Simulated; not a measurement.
## Pd: what changed settings do

The reference input for the program (plane-wave DFT with PAW):

```yaml
crystal:
  lattice:
    - [2.7836650458, 0.0, 0.0]
    - [-1.3918325229, 2.4107246453, 0.0]
    - [0.0, 0.0, 4.628893]
  atoms:
    - { symbol: Pd, position: [0.66666667, 0.33333333, 0.75], spin: 1.0 }
    - { symbol: Pd, position: [0.33333333, 0.66666667, 0.25], spin: 1.0 }
basis:
  ecutwfc: 420
kpoints:
  mp_grid: { grid: [6, 6, 4] }
hamiltonian:
  xc: pbe
scf:
  occupations: { method: gaussian, width: 0.1 }
  lower_state_search: "off"
output:
  forces: true
  stress: true
  eigenvalues: true
  populations: true
magnetization:
  spin_polarized: true
```

Command:

```bash
dft run input.yaml --threads 1 --pin off --max-ram 1331MiB --backend cpu --events-out ev --progress --plain --runs-dir out
```

The run converges in 14 SCF iterations on 21 irreducible k-points: pressure -1.63 GPa, no gap, cell moment 0.77 μB.

The inputs are trials, many of them unsound on purpose. Their numbers show the effect of the settings and aren't properties of the material. Each trial's input is given as a difference from the reference's; energies are extrapolated to zero smearing where there is one, and pressure is positive in compression. Charged cells sit in a uniform background, and their pressures hang on that convention.

Question: Trial 1 (origin moved):

```diff
 crystal:
   atoms:
-    - { symbol: Pd, position: [0.66666667, 0.33333333, 0.75], spin: 1.0 }
-    - { symbol: Pd, position: [0.33333333, 0.66666667, 0.25], spin: 1.0 }
+    - { symbol: Pd, position: [1.2836666667, 0.6353333333, 1.359], spin: 0.43 }
+    - { symbol: Pd, position: [0.9503333333, 0.9686666667, 0.859], spin: 0.43 }
 basis:
+  precision: f64
 scf:
-  occupations: { method: gaussian, width: 0.1 }
+  occupations: { method: tetrahedron_uncorrected }
```

How does this run end?

Answer: The run converges in 20 SCF iterations on 21 irreducible k-points: energy 59.8 meV per atom above the reference, pressure -0.88 GPa, no gap, cell moment 0.00 μB. It warns that the printed bands weren't solved further after the SCF; that the starting moments were lost.

Question: Trial 2:

```diff
 crystal:
   atoms:
-    - { symbol: Pd, position: [0.66666667, 0.33333333, 0.75], spin: 1.0 }
-    - { symbol: Pd, position: [0.33333333, 0.66666667, 0.25], spin: 1.0 }
+    - { symbol: Pd, position: [0.6666666667, 0.3333333333, 0.75], spin: 0.43 }
+    - { symbol: Pd, position: [0.3333333333, 0.6666666667, 0.25], spin: 0.43 }
 hamiltonian:
-  xc: pbe
+  xc: revpbe
 scf:
+  convergence: { dr2_threshold: "1e-8 eV" }
```

What does the program give?

Answer: The run converges in 15 SCF iterations on 21 irreducible k-points: pressure 1.63 GPa, no gap, cell moment 0.80 μB. It warns that the SCF threshold is loose for the stress.

Question: Trial 3:

```diff
 crystal:
   atoms:
-    - { symbol: Pd, position: [0.66666667, 0.33333333, 0.75], spin: 1.0 }
-    - { symbol: Pd, position: [0.33333333, 0.66666667, 0.25], spin: 1.0 }
+    - { symbol: Pd, position: [0.6666666667, 0.3333333333, 0.75], spin: 0.43 }
+    - { symbol: Pd, position: [0.3333333333, 0.6666666667, 0.25], spin: 0.43 }
+total_charge: 0.25
 basis:
-  ecutwfc: 420
+  ecutwfc: "19 Ry"
 kpoints:
-  mp_grid: { grid: [6, 6, 4] }
+  mp_grid: { grid: [1, 4, 2] }
 hamiltonian:
-  xc: pbe
+  xc: blyp
+  dispersion: d4
 scf:
+  n_extra_bands: 5
+  max_iter: 300
```

What does the program give?

Answer: The run converges in 16 SCF iterations on 6 irreducible k-points: pressure -7.58 GPa (with the neutralising background of the charged cell), largest force 0.007 eV/Å, no gap, cell moment 0.31 μB. It warns that the cutoff lies under the recommended one, 420 eV for these potentials; that the mesh lowers the symmetry. Forces of BLYP on these PAW sets can be off by 10 %.

Question: Trial 4:

```diff
 crystal:
   atoms:
-    - { symbol: Pd, position: [0.66666667, 0.33333333, 0.75], spin: 1.0 }
-    - { symbol: Pd, position: [0.33333333, 0.66666667, 0.25], spin: 1.0 }
+    - { symbol: Pd, position: [0.6666666667, 0.3333333333, 0.75], spin: 0.43 }
+    - { symbol: Pd, position: [0.3333333333, 0.6666666667, 0.25], spin: 0.43 }
-basis:
-  ecutwfc: 420
+basis: {}
 scf:
-  occupations: { method: gaussian, width: 0.1 }
+  occupations: { method: gaussian, width: 0.068 }
+accuracy: low
```

How does this run end?

Answer: The run converges in 17 SCF iterations on 21 irreducible k-points: energy 0.40 meV per atom above the reference, pressure -1.58 GPa, no gap, cell moment 0.83 μB.

Question: Trial 5:

```diff
 crystal:
   atoms:
-    - { symbol: Pd, position: [0.66666667, 0.33333333, 0.75], spin: 1.0 }
-    - { symbol: Pd, position: [0.33333333, 0.66666667, 0.25], spin: 1.0 }
+    - { symbol: Pd, position: [0.6666666667, 0.3333333333, 0.75], spin: 0.43 }
+    - { symbol: Pd, position: [0.3333333333, 0.6666666667, 0.25], spin: 0.43 }
 kpoints:
-  mp_grid: { grid: [6, 6, 4] }
+  mp_grid: { grid: [3, 3, 2] }
 hamiltonian:
-  xc: pbe
+  xc: revpbe
 scf:
+  max_iter: 60
 output:
-  stress: true
+  stress: false
```

How does this run end?

Answer: The run converges in 11 SCF iterations on 6 irreducible k-points: no gap, cell moment 1.00 μB.

Question: Trial 6:

```diff
 crystal:
   atoms:
-    - { symbol: Pd, position: [0.66666667, 0.33333333, 0.75], spin: 1.0 }
-    - { symbol: Pd, position: [0.33333333, 0.66666667, 0.25], spin: 1.0 }
+    - { symbol: Pd, position: [0.6666666667, 0.3333333333, 0.75], spin: 0.43 }
+    - { symbol: Pd, position: [0.3333333333, 0.6666666667, 0.25], spin: 0.43 }
-basis:
-  ecutwfc: 420
+basis: {}
 hamiltonian:
-  xc: pbe
+  xc: pw92
```

How does this run end?

Answer: The run converges in 15 SCF iterations on 21 irreducible k-points: pressure -16.17 GPa, no gap, cell moment 0.46 μB.

Question: Trial 7:

```diff
 crystal:
   atoms:
-    - { symbol: Pd, position: [0.66666667, 0.33333333, 0.75], spin: 1.0 }
-    - { symbol: Pd, position: [0.33333333, 0.66666667, 0.25], spin: 1.0 }
+    - { symbol: Pd, position: [0.6666666667, 0.3333333333, 0.75], spin: 0.43 }
+    - { symbol: Pd, position: [0.3333333333, 0.6666666667, 0.25], spin: 0.43 }
 basis:
+  precision: f64
 kpoints:
-  mp_grid: { grid: [6, 6, 4] }
+  mp_grid: { grid: [0, 4, 4] }
 scf:
-  occupations: { method: gaussian, width: 0.1 }
+  occupations: { method: fermi_dirac, width: 0.12 }
+  max_iter: 85
```

What happens?

Answer: The program refuses the input:

```text
Error: invalid value for `kpoints.mp_grid.grid`: each dimension must be in 1..=255
```

Next try, with these keys changed back:

```diff
 kpoints:
-  mp_grid: { grid: [0, 4, 4] }
+  mp_grid: { grid: [6, 6, 4] }
```

The run converges in 20 SCF iterations on 21 irreducible k-points: energy 4.50 meV per atom below the reference, pressure -1.45 GPa, no gap, cell moment 0.00 μB. It warns that the starting moments were lost.

Question: Trial 8:

```diff
 crystal:
   atoms:
-    - { symbol: Pd, position: [0.66666667, 0.33333333, 0.75], spin: 1.0 }
-    - { symbol: Pd, position: [0.33333333, 0.66666667, 0.25], spin: 1.0 }
+    - { symbol: Pd, position: [0.6666666667, 0.3333333333, 0.75], spin: 0.43 }
+    - { symbol: Pd, position: [0.3333333333, 0.6666666667, 0.25], spin: 0.43 }
+total_charge: -1
 hamiltonian:
-  xc: pbe
+  xc: blyp
 scf:
-  occupations: { method: gaussian, width: 0.1 }
+  occupations: { method: tetrahedron_uncorrected }
```

What does the program give?

Answer: The run converges in 14 SCF iterations on 21 irreducible k-points: pressure 22.97 GPa (with the neutralising background of the charged cell), no gap, cell moment 0.00 μB. It warns that the printed bands weren't solved further after the SCF; that the starting moments were lost.

Run times: 9 of the runs behind this (inputs of 2 atoms) took 2.4 to 8.6 s of wall time each (median 6.4 s), on one thread (processor not recorded). Of these: BLYP+D4 single point, 3.1 s; revPBE single point (2 runs), 2.4 to 6.4 s each; BLYP single point, 6.2 s; PBE single point (4 runs), 6.9 to 8.6 s each. Each time covers all that its run computed. The program was a development build.
